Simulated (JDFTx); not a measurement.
# SrBi3 under changes of volume

One of the cells (32.239 Å³/atom); the others are scaled copies at fixed shape and fractional positions:

```
CELL_PARAMETERS angstrom
5.05222 0.00000 0.00000
0.00000 5.05222 0.00000
0.00000 0.00000 5.05222
ATOMIC_POSITIONS crystal
Bi 0.00000 0.50000 0.50000
Bi 0.50000 0.00000 0.50000
Bi 0.50000 0.50000 0.00000
Sr 0.00000 0.00000 0.00000
```

The cell is a database's computed one.

* Program: JDFTx 1.7.0 (patched build)
* Functional: PBEsol
* Potentials or basis: PseudoDojo-SR-PBEsol-0.4.1-standard with smoothed tails
* Cutoff: 925 eV
* Density cutoff: 7401 eV
* k mesh: 5 × 5 × 5
* Occupations: fermi-dirac, width 0.05 eV
* Spin: no spin polarisation

| volume (Å³/atom) | energy over the lowest point (meV/atom) | pressure (GPa) |
| --- | --- | --- |
| 30.305 | 2.05 | 1.1 |
| 30.950 | 0.00 | 0.0 |
| 31.595 | ? | ? |
| 32.239 | 7.61 | -1.8 |
| 32.884 | 16.44 | -2.5 |
| 33.529 | 28.14 | -3.2 |
| 34.174 | 42.38 | -3.8 |

Task: What does the run at 31.595 Å³/atom give?

Result: Energy over the lowest point 2.00 meV/atom; pressure -0.9 GPa.

Worked out: A Birch-Murnaghan fit of order 3 (a polynomial in V^(-2/3)) to the other rows has its minimum at 30.94 Å³/atom with B0 = V·E''(V) = 48 GPa and B' = 4.6. It gives 2.00 meV/atom at 31.595 Å³/atom, against the run's 2.00, and -dE/dV = -1.0 GPa, against -0.9.

Energies are extrapolated to zero smearing.

Cost: 7 timed runs behind this (PBEsol equation of state; inputs of 4 atoms) needed 64 to 70 s of wall time each (median 65 s), on one thread of Intel Xeon 6975P-C (Granite Rapids). Launch command: `jdftx -c 1 -i SrBi3.in -o SrBi3.out`. The hosts were shared with other jobs.
